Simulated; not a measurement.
TaRu: what symmetry allows forces and stress to be

```yaml
crystal:
  lattice:
    - [3.05526, -0.06106, 0.00000]
    - [-0.06106, 2.97884, 0.00000]
    - [0.00000, 0.00000, 3.32471]
  atoms:
    - { symbol: Ta, position: [0.45939, 0.57111, 0.50000] }
    - { symbol: Ru, position: [0.04061, 0.92889, 0.00000] }
```

Method: DFT PBE, scalar-relativistic, plane waves, PAW.

Cutoff 420 eV; k points 12×12×12 on the computed 2-atom cell (Γ-centred); Gaussian smearing, width 0.10 eV; no spin polarisation.

This distorted cell has space group Pm, with 2 operations.

Q: Without a calculation: in which directions can each atom feel a force?

A: A force must be left unchanged by every operation that keeps its atom in place, so it lies in the space that those operations leave fixed. Atoms that the group maps onto each other feel forces of one size.
| atom | site symmetry | operations at the site | equivalent to atom | allowed force (Cartesian) |
| --- | --- | --- | --- | --- |
| Ta1 | m | 2 | 1 | in the plane normal to (0.00, 0.00, 1.00) |
| Ru2 | m | 2 | 2 | in the plane normal to (0.00, 0.00, 1.00) |

That leaves 4 independent force components of 6, tied by 2 conditions that the forces sum to zero, so 2 remain. A relaxation in this cell that keeps the symmetry moves the atoms in these directions alone.

Q: And the stress tensor?

A: It must be invariant under the point group, which leaves 4 independent components: yz, xz vanish.

Q: Do the computed values obey this?

A: Yes. Forces (eV/Å):
```
Ta1  2.291 -2.691  0.000
Ru2 -2.291  2.691  0.000
```

Stress (GPa, compression positive, xx yy zz yz xz xy): 32.71 25.74 46.13 0.00 0.00 -4.65. The program imposes the same operations on density, forces and stress, so this confirms the analysis and is no independent test of the calculation.

Spin–orbit coupling is left out, which can shift energies with elements as heavy as these.

The PBE single point behind this (2 atoms in its input) took 42 s on one thread (processor not recorded). Command: `dft run input.yaml --threads 1 --pin off --max-ram 1331MiB --backend cpu --events-out ev --progress --plain --runs-dir out`. The program was a development build.
